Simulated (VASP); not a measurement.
# ZrSe2 (P-3m1) in VASP: further runs, part 2 of 3

VASP 6.6.1.

### 3 EvGW0 quasiparticle levels, PBE

The input, POSCAR:

```
ZrSe2                                   
1.0
    3.7385420854      0.0000000000      0.0000000000
   -1.8692710428      3.2376724192      0.0000000000
    0.0000000000      0.0000000000      6.0321891792
  Zr              Se            
     1     2
Direct
     0.0000000000000000    0.0000000000000000    0.0000000000000000
     0.3333333332999970    0.6666666667000030    0.2650002706760237
     0.6666666667000030    0.3333333332999970    0.7349997293239763
```

The input, INCAR.step1:

```
SYSTEM = ZrSe2
  ALGO = Fast
  EDIFF = 1E-8
  ENCUT = 500
  GGA = PE
  ISMEAR = 0
  KPAR = 4
  LASPH = .TRUE.
  LCHARG = .FALSE.
  LREAL = .FALSE.
  LWAVE = .TRUE.
  NELM = 80
  PREC = Accurate
  SIGMA = 0.01
```

The input, INCAR.step2:

```
SYSTEM = ZrSe2
  ALGO = Exact
  EDIFF = 1E-8
  ENCUT = 500
  GGA = PE
  ISMEAR = 0
  ISTART = 1
  KPAR = 4
  LASPH = .TRUE.
  LCHARG = .FALSE.
  LOPTICS = .TRUE.
  LREAL = .FALSE.
  LWAVE = .TRUE.
  NBANDS = 301
  NELM = 1
  PREC = Accurate
  SIGMA = 0.01
```

The input, INCAR.step3:

```
SYSTEM = ZrSe2
  ALGO = EVGW0
  EDIFF = 1E-8
  ENCUT = 500
  ENCUTGW = 150
  GGA = PE
  ISMEAR = 0
  ISTART = 1
  KPAR = 4
  LASPH = .TRUE.
  LCHARG = .FALSE.
  LREAL = .FALSE.
  LWAVE = .FALSE.
  NBANDS = 301
  NBANDSGW = 20
  NELMGW = 4
  NOMEGA = 48
  PREC = Accurate
  PRECFOCK = Fast
  SIGMA = 0.01
```

The input, KPOINTS:

```
k-points
0
G
  6 6 3
  0 0 0
```

Potentials or basis: VASP PAW PBE potentials, release 64 (Zr_sv_GW, Se_GW).

On the command line:

```
> cat potpaw_PBE.64/Zr_sv_GW/POTCAR potpaw_PBE.64/Se_GW/POTCAR > POTCAR
> cp INCAR.step1 INCAR
> mpirun -np 4 vasp_std > vasp.out
> cp INCAR.step2 INCAR
> mpirun -np 4 vasp_std > vasp.out
> cp INCAR.step3 INCAR
> mpirun -np 4 vasp_std > vasp.out
```

OUTCAR:

```text
SYSTEM = ZrSe2
   EDIFF = 1E-8
   ENCUT = 500
   ENCUTGW = 150
   GGA = PE
   ISMEAR = 0
   ISTART = 1
   LASPH = .TRUE.
   LREAL = .FALSE.
   NELMGW = 4
   PREC = Accurate
   PRECFOCK = Fast

 ion  position               nearest neighbor table
   1  0.000  0.000  0.000-   2 2.69   3 2.69   3 2.69   2 2.69   3 2.69   2 2.69
   2  0.333  0.667  0.265-   1 2.69   1 2.69   1 2.69
   3  0.667  0.333  0.735-   1 2.69   1 2.69   1 2.69

  LATTYP: Found a hexagonal cell.
 ALAT       =     3.7385420854
 C/A-ratio  =     1.6135137820

  Lattice vectors:

 A1 = (   3.7385420854,   0.0000000000,   0.0000000000)
 A2 = (  -1.8692710428,   3.2376724192,   0.0000000000)
 A3 = (   0.0000000000,   0.0000000000,   6.0321891792)

Analysis of symmetry for initial positions (statically):
=====================================================================
 Subroutine PRICEL returns:
 Original cell was already a primitive cell.

 Routine SETGRP: Setting up the symmetry group for a
 hexagonal supercell.

 Subroutine GETGRP returns: Found 12 space group operations
 (whereof 12 operations were pure point group operations)
 out of a pool of 24 trial point group operations.

The static configuration has the point symmetry D_3d.

Analysis of symmetry for dynamics (positions and initial velocities):
=====================================================================
 Subroutine PRICEL returns:
 Original cell was already a primitive cell.

 Routine SETGRP: Setting up the symmetry group for a
 hexagonal supercell.

 Subroutine GETGRP returns: Found 12 space group operations
 (whereof 12 operations were pure point group operations)
 out of a pool of 24 trial point group operations.

The dynamic configuration has the point symmetry D_3d.

 Subroutine INISYM returns: Found 12 space group operations
 (whereof 12 operations are pure point group operations),
 and found     1 'primitive' translations

----------------------------------------------------------------------------------------

                                     Primitive cell

  volume of cell :      73.0147

  direct lattice vectors                    reciprocal lattice vectors
     3.738542085  0.000000000  0.000000000     0.267483949  0.154431930  0.000000000
    -1.869271043  3.237672419  0.000000000     0.000000000  0.308863860  0.000000000
     0.000000000  0.000000000  6.032189179     0.000000000  0.000000000  0.165777294

  length of vectors
     3.738542085  3.738542086  6.032189179     0.308863860  0.308863860  0.165777294

  position of ions in fractional coordinates (direct lattice)
     0.000000000  0.000000000  0.000000000
     0.333333333  0.666666667  0.265000271
     0.666666667  0.333333333  0.734999729

  ion indices of the primitive-cell ions
   primitive index   ion index
                 1           1
                 2           2
                 3           3

----------------------------------------------------------------------------------------

 KPOINTS: k-points

Automatic generation of k-mesh.
 Grid dimensions read from file:
 generate k-points for:    6    6    3

 Generating k-lattice:

  Cartesian coordinates                     Fractional coordinates (reciprocal lattice)
     0.044580658  0.025738655  0.000000000     0.166666667  0.000000000  0.000000000
     0.000000000  0.051477310  0.000000000     0.000000000  0.166666667  0.000000000
     0.000000000  0.000000000  0.055259098     0.000000000  0.000000000  0.333333333

  Length of vectors
     0.051477310  0.051477310  0.055259098

  Shift w.r.t. Gamma in fractional coordinates (k-lattice)
     0.000000000  0.000000000  0.000000000

 Subroutine IBZKPT returns following result:
 ===========================================

 Found     17 irreducible k-points:

 Following reciprocal coordinates:
            Coordinates               Weight
  0.000000  0.000000  0.000000      1.000000
  0.166667  0.000000  0.000000      6.000000
  0.333333  0.000000  0.000000      6.000000
  0.500000  0.000000  0.000000      3.000000
  0.166667  0.166667  0.000000      6.000000
  0.333333  0.166667  0.000000     12.000000
[... 9 lines left out ...]
 -0.166667  0.500000  0.333333     12.000000
  0.333333  0.333333  0.333333      4.000000
   k-points           NKPTS =     17   k-points in BZ     NKDIM =    108   number of bands    NBANDS=    301
   number of dos      NEDOS =    301   number of ions     NIONS =      3
   total plane-waves  NPLWV =  37632
   dimension x,y,z NGX =    28 NGY =   28 NGZ =   48
   dimension x,y,z NGXF=    56 NGYF=   56 NGZF=   96
   ions per type =               1   2
   NGX,Y,Z   is equivalent  to a cutoff of  12.45, 12.45, 13.23 a.u.
   NGXF,Y,Z  is equivalent  to a cutoff of  24.90, 24.90, 26.46 a.u.
 SYSTEM =  ZrSe2
   PREC   = accura    normal or accurate (medium, high low for compatibility)
   ISTART =      1    job   : 0-new  1-cont  2-samecut
   ICHARG =      0    charge: 1-file 2-atom 10-const
   ISPIN  =      1    spin polarized calculation?
   LNONCOLLINEAR =      F non collinear calculations
   LSORBIT =      F    spin-orbit coupling
   LASPH  =      T    aspherical Exc in radial PAW
   ENCUT  =  500.0 eV  36.75 Ry    6.06 a.u.   6.82  6.82 11.00*2*pi/ulx,y,z
   NELM   =     60;   NELMIN=  2; NELMDL=  0     # of ELM steps
   EDIFF  = 0.1E-07   stopping-criterion for ELM
   LREAL  =      F    real-space projection
   EDIFFG = 0.1E-06   stopping-criterion for IOM
   NSW    =      0    number of steps for IOM
   IBRION =     -1    ionic relax: 0-MD 1-quasi-New 2-CG
   NFREE  =      0    steps in history (QN), initial steepest desc. (CG)
   ISIF   =      0    stress and relaxation
   ISYM   =      3    0-nonsym 1-usesym 2-fastsym
   POTIM  = 0.5000    time-step for ionic-motion
   TEBEG  =    0.0;   TEEND  =   0.0 temperature during run
   PSTRESS=    0.0 pullay stress
   NELECT =      24.0000    total number of electrons
   NUPDOWN=      -1.0000    fix difference up-down
   EMIN   =  10.00;   EMAX   =-10.00  energy-range for DOS
   EFERMI =   0.00;   METHOD = LEGACY
   ISMEAR =     0;   SIGMA  =   0.01  broadening in eV -4-tet -1-fermi 0-gaus
   EFERMI_NEDOS =   21; number of points for ismear=-14 and -15
   IALGO  =     38    algorithm
   IMIX   =      4    mixing-type and parameters
     AMIX     =   0.40;   BMIX     =  1.00
     AMIX_MAG =   1.60;   BMIX_MAG =  1.00
  volume/ion in A,a.u.               =      24.34       164.24
  Fermi-wavevector in a.u.,A,eV,Ry     =   1.129818  2.135047 17.367687  1.276489
  Thomas-Fermi vector in A             =   2.266513
   LORBIT       =      0    0 simple, 1 ext, 2 COOP (PROOUT), +10 PAW based schemes
   GGA     = PE    functional components
   LHFCALC =     T    Hartree Fock is set to
   PRECFOCK=fast      Normal, Fast or Accurate (Low or Medium for compatibility)
   ENCUT4O =  -1.0   cutoff for four orbital integrals eV
   NKREDX  =     1    reduce k-point grid by
   NKREDY  =     1    reduce k-point grid by
   NKREDZ  =     1    reduce k-point grid by
   AEXX    =    1.0000 exact exchange contribution
   HFSCREEN=    0.0000 screening length (either q_TF or 0.3 A-1)
   HFSCREENC=   0.0000 screening length for correlation (either q_TF or 0.3 A-1)
   ENCUTFOCK=  -1.0 apply spherical cutoff to Coloumb kernel
   IVDW    =     0    specifies the selected vdW correction
   LEPSILON=     F    determine dielectric tensor
   LRPA    =     F    only Hartree local field effects (RPA)
   LRPAFORCE           =     F    calculate RPA forces
   ENCUTGW             = 150.0    cutoff for response function in eV
   ENCUTGWSOFT         = 120.0    soft cutoff for Coulomb kernel in GW response function in eV
   ENCUTLF             =  -1.0    cutoff for local field effects
   NELMGW              =     4    number of iterations in solving QP/BSE equation
   NELMHF              =     1    number of iterations in the inner HF iteration
   NKREDLFX            =     1    NKREDLFY  =   1   NKREDLFZ  =   1
 non-spin polarized calculation
 Gauss-broadening in eV      SIGMA  =   0.01
  energy-cutoff  :      500.00
  volume of cell :       73.01
 maximum number of plane-waves:      1870
 NGX is ok and might be reduce to    28
  NGX = 16; NGY = 16; NGZ = 28
   NGX = 13   NGY = 13   NGZ = 21
 maximum number of plane-waves:       314

 QP shifts <psi_nk| G(iteration)W_0 |psi_nk>: iteration 1
 for sc-GW calculations column KS-energies equals QP-energies in previous step
 and V_xc(KS)=  KS-energies - (<T + V_ion + V_H > + <T+V_H+V_ion>^1  + <V_x>^1)

 k-point   1 :       0.0000    0.0000    0.0000
  band No.  KS-energies  QP-energies   sigma(KS)   V_xc(KS)     V^pw_x(r,r')   Z            occupation Imag(sigma)

      1     -44.6142     -45.0664     -21.4662     -20.6893     -34.2645       0.5821       2.0000       1.7468
      2     -22.6811     -23.4168     -20.4550     -19.3303     -27.5555       0.6541       2.0000       1.0175
      3     -22.5554     -23.3047     -20.6247     -19.4903     -27.5807       0.6605       2.0000       0.8791
      4     -22.5554     -23.3047     -20.6247     -19.4903     -27.5807       0.6605       2.0000       0.8791
      5      -8.5728      -9.1546     -13.3044     -12.4473     -19.9643       0.6788       2.0000       1.6572
      6      -7.1674      -7.7387     -14.0856     -13.2428     -20.0355       0.6778       2.0000       1.2757
[... 12 lines left out ...]
     19       9.8284       9.9170      -8.9758      -9.0868      -4.6790       0.7978       0.0000      -0.3065
     20      13.7956      13.9531      -9.3134      -9.5135      -4.3637       0.7872       0.0000      -0.4324
[... 1594 lines left out ...]
      1     -45.3668     -45.4025     -21.5363     -23.8911     -34.2671       0.5900       2.0000       1.7352
      2     -23.7710     -23.7962     -20.4337      -3.3756     -27.5632       0.6570       2.0000       1.0014
      3     -23.7710     -23.7962     -20.4337      -3.3756     -27.5632       0.6570       2.0000       1.0014
      4     -23.7083     -23.7331     -20.5282      -3.2179     -27.5855       0.6556       2.0000       0.9351
      5      -8.0156      -8.0289     -14.0206       5.9853     -20.0532       0.6764       2.0000       1.3067
      6      -8.0156      -8.0289     -14.0206       5.9853     -20.0532       0.6764       2.0000       1.3067
[... 12 lines left out ...]
     19      13.1732      13.1732     -10.9433      24.1164      -5.4275       0.7752       0.0000      -0.6196
     20      13.1732      13.1732     -10.9433      24.1164      -5.4275       0.7752       0.0000      -0.6196
```

It took 57 min on 4 MPI ranks of AMD EPYC 9R14 (Zen 4), shared host; peak memory 1.4 GiB.

Results:

| Property | Result |
| --- | --- |
| Band gap on the k mesh, mean-field level | 0.11 eV, indirect (least direct gap 0.92 eV) |
| Quasiparticle gap | 1.08 eV |
| Least direct quasiparticle gap | 2.10 eV |

Quasiparticle gap after each update of the energies (eV): 0.94, 1.06, 1.08, 1.08

Caveat: bands, screening cutoff and mesh are small and nothing is extrapolated, so the quasiparticle values aren't converged; an odd mesh through Γ misses points on the zone boundary, where band edges often lie.

[end of part 2 of 3]
